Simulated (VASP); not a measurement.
Crystal: InP.

```
CELL_PARAMETERS angstrom
4.16811 0.00000 0.00000
-2.08406 3.60969 0.00000
0.00000 0.00000 6.83999
ATOMIC_POSITIONS crystal
In 0.66667 0.33333 0.50020
In 0.33333 0.66667 0.00020
P 0.66667 0.33333 0.87480
P 0.33333 0.66667 0.37480
```

Measurements of this composition are mostly on another form, of space group No. 216.

```yaml
Program: VASP 6.6.1
Task: relaxation of cell and atoms
Functional: LDA
Potentials_or_basis: VASP PAW LDA potentials, release 64 (In_d, P)
Cutoff: 600 eV
k_mesh: 12 × 12 × 6
Occupations: gaussian, width 0.02 eV
Spin: no spin polarisation
```

At the start: pressure -2.5 GPa; volume 25.73 Å³/atom.

Problem. How do energy, volume and symmetry change on relaxing?

Solution. Over 8 steps the energy falls by 8.2 meV/atom and the volume is 24.73 Å³/atom (-3.9 %); space group P6_3mc (No. 186, to 0.05 Å).

Step by step:
```
step  energy change (eV)  largest force (eV/Å)  pressure (GPa)  volume (Å³)
   1              0.0000                0.0070           -2.55       102.91
   2             -0.0232                0.0197            1.54        96.93
   3             -0.0327                0.0096            0.01        98.95
   4             -0.0327                0.0092           -0.06        99.03
   5             -0.0327                0.0036           -0.06        99.03
   6             -0.0327                0.0027           -0.05        99.02
   7             -0.0327                0.0003           -0.03        98.98
   8             -0.0327                0.0018            0.01        98.94
```

Final structure:
```yaml
crystal:
  lattice:
    - [4.11234, 0.00000, 0.00000]
    - [-2.05617, 3.56139, 0.00000]
    - [0.00000, 0.00000, 6.75525]
  atoms:
    - { symbol: In, position: [0.66667, 0.33333, 0.50029] }
    - { symbol: In, position: [0.33333, 0.66667, 0.00029] }
    - { symbol: P, position: [0.66667, 0.33333, 0.87471] }
    - { symbol: P, position: [0.33333, 0.66667, 0.37471] }
```

Timing: the LDA cell relaxation behind this (4 atoms in its input) took 6.5 min of wall time on one MPI rank of Intel Xeon 6975P-C (Granite Rapids). The command was `mpirun -np 1 vasp_std > vasp.out`. The host was shared with other jobs.
